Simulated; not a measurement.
**P: the effect of functional**

P, a slab with vacuum:

```
P
1.0
     3.23935    0.00000    0.00000
     0.00000   34.38593    0.00000
     0.00000    0.00000    4.56948
P
4
Direct
  0.50000 0.97026 0.90785
  0.50000 0.02974 0.09215
  0.00000 0.02974 0.40785
  0.00000 0.97026 0.59215
```

The slab is cut from a database's or a generator's crystal, which needn't be the stable form of the element.

The cell isn't the ideal one: volume scaled by 0.96.

Alike in all runs:

| Quantity | Value |
| --- | --- |
| Program | unnamed code |
| Task | single point |
| Potentials or basis | all-electron LAPW, scalar-relativistic |
| Basis error allowed | 0.002 eV/atom |
| k mesh | 8 × 1 × 6 |
| Occupations | fermi-dirac, width 0.05 eV |
| Spin | no spin polarisation |

| functional | cutoff | gap on the mesh (eV) | largest force (eV/Å) |
| --- | --- | --- | --- |
| LDA | 234 eV (chosen from the basis error) | 0.82 | 0.47 |
| PBEsol | 233 eV (chosen from the basis error) | ? | ? |
| r2SCAN | 233 eV (chosen from the basis error) | 1.08 | 0.48 |

Question: What does the run with functional PBEsol give?

Answer: gap on the mesh 0.86 eV; largest force 0.61 eV/Å.

A k mesh can miss the band edges.

Runs at the PBE level aren't shown here.

Wall-clock times with 4 atoms in the input: LDA single point, 25 s on 2 threads of Arm Neoverse V2; r2SCAN single point, 29 s on 2 threads of Arm Neoverse V2; PBEsol single point, 31 s on 2 threads of Arm Neoverse V1. Each time covers all that its run computed. The hosts were shared, so the times are rough. The program was a development build.
